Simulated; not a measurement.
## In2Pt (Fm-3m): electronic heat capacity and spin susceptibility from the density of states

All numbers below come from DFT r2SCAN, scalar-relativistic, plane waves, PAW.

Cutoff 500 eV; k points 12×12×12 on the computed 3-atom cell (Γ-centred); Gaussian smearing, width 0.10 eV; no spin polarisation.

Relaxed cell: Fm-3m, a = 6.404 Å, b = 6.404 Å, c = 6.404 Å, α = 90.00°, β = 90.00°, γ = 90.00°, 3 atoms in the primitive cell. Whether it is the stable form of this composition wasn't checked.

The density of states at the Fermi level is 1.109 states/eV in the cell of 3 atoms (1 formula unit; both spins, tetrahedra on a 18×18×18 mesh).

Q: What Sommerfeld coefficient and Pauli susceptibility does this give?

A: Per formula unit N(E_F) = 1.109 states/eV. γ = (π²/3) k_B² N(E_F) N_A = 2.357 mJ/(mol K²) per state/eV, so γ = 2.6 mJ/(mol K²), a mole of formula units. χ_P = μ_B² N(E_F) N_A = 3.23×10⁻⁵ emu/mol per state/eV gives 3.6×10⁻⁵ emu/mol. This is the bare band result: a measured γ of the same phase is as a rule larger by a factor 1 + λ from phonons and spin fluctuations, the spin part of χ is larger by the Stoner factor, and a measured χ also holds orbital and core terms. N(E_F) at one energy is sensitive to the mesh where the density of states has sharp peaks.

Spin-orbit coupling is left out, which matters for the bands of heavy elements.

Cost: 1 run of about 1.2 core-minutes, on Arm Neoverse V1 (shared hosts).